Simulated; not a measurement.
## In2S3 (R-3c)

Method: DFT PBE, scalar-relativistic, plane waves, PAW.

Plane waves to 420 eV, a k mesh through Γ of 6×6×6 on the computed 10-atom cell and Gaussian smearing (0.01 eV); no spin polarisation.

The structure is relaxed at this level of theory with its symmetry kept. Whether it is the stable form of this composition wasn't checked.

The structure is trigonal, space group R-3c (No. 167). The conventional cell has a = 6.664 Å, b = 6.664 Å, c = 17.888 Å, α = 90.00°, β = 90.00°, γ = 120.00°. In (site symmetry 3) is surrounded by 6 S at 2.59 to 2.73 Å. S (site symmetry 2) has 4 In at 2.59 to 2.73 Å as nearest neighbours.

* Volume per atom: 22.93 Å³
* Formation energy from the elements' standard states (uncorrected): -0.532 eV/atom
* Kohn–Sham band gap: 0.25 eV
* Löwdin character of the top 1 eV of the valence band: S 3p 93 %
* Löwdin character of the lowest 1 eV of the conduction band: In 5s 46 %, S 3p 28 %, S 3s 19 %
* Bader charges (e): In (4 in the cell) 1.32, S (6 in the cell) -0.88

Cost: 3 timed runs behind this took 25 to 91 s of wall time each, on 1 to 10 threads of Arm Neoverse V2 or Intel Xeon Platinum 8259CL (Skylake/Cascade Lake), where recorded. Of these: PBE single point, 91 s on 2 threads. Some hosts were shared, so the times are rough. The program was a development build.
